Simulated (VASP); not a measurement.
Runs of VASP 6.6.1 on LuAs. The structure is cubic, space group Fm-3m (No. 225). Conventional cell: a = 5.676 Å, b = 5.676 Å, c = 5.676 Å, α = 90.00°, β = 90.00°, γ = 90.00°. Lu (site symmetry m-3m) has 6 As at 2.84 Å as nearest neighbours. As (site symmetry m-3m) has 6 Lu at 2.84 Å as nearest neighbours. The cell is a database's computed one.

```tsv
task	level	spin	k mesh	smearing	pressure (GPa)
band structure	LAK	off	8 × 8 × 8	fermi-dirac 0.05 eV	2.6
single point	PBE	off	8 × 8 × 8	gaussian 0.012 eV	1.3
band structure	MS2	off	8 × 8 × 8	fermi-dirac 0.05 eV	(a)
band structure	revTPSS	off	8 × 8 × 8	fermi-dirac 0.05 eV	-11.1
```

Alike in all rows: potentials or basis VASP PAW PBE potentials, release 64 (Lu, As); cell as given; cutoff (eV) 520.

Task: Estimate the missing entries.

Result: (a) -2.4.

Caveats: the PAW data sets were made with another functional, which shifts forces and pressure a little (some runs).

Timing: 4 timed runs behind this (inputs of 2 atoms) took 57 s to 13 min of wall time each, on one MPI rank of Intel Xeon Platinum 8259CL (Skylake/Cascade Lake) or Intel Xeon Platinum 8375C (Ice Lake). The hosts were shared, so the times are rough.
